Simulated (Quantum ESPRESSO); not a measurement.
The system is BaO.

```
Ba O
1.0
     0.00000    2.75000    2.75000
     2.75000    0.00000    2.75000
     2.75000    2.75000    0.00000
Ba O
1 1
Direct
  0.00000 0.00000 0.00000
  0.50000 0.50000 0.50000
```

Program: Quantum ESPRESSO 7.5. Alike in all runs: level PBE; cell as given; smearing fermi-dirac 0.05 eV. Hardware: 1 thread of Arm Neoverse V1, with other jobs on the host.

Q: Order these runs on this cell by their wall time, lowest first.
A. task dielectric tensor; potentials or basis PseudoDojo 0.4 FR PBE standard; spin SOC, no magnetisation; k mesh 6 × 6 × 6, shifted; cutoff (eV) 1143
B. task dielectric tensor; potentials or basis PseudoDojo 0.4.1 SR PBE standard; spin off; k mesh 6 × 6 × 6, shifted; cutoff (eV) 1143
C. task single point; potentials or basis SG15 PBE 1.2; spin off; k mesh 6 × 6 × 6; cutoff (eV) 952

A: C (17 s), B (230 s), A (990 s).

Caveats: the cell is more than 3 GPa from zero pressure, which shifts response properties (some runs); this release of the barium file is off (some runs).
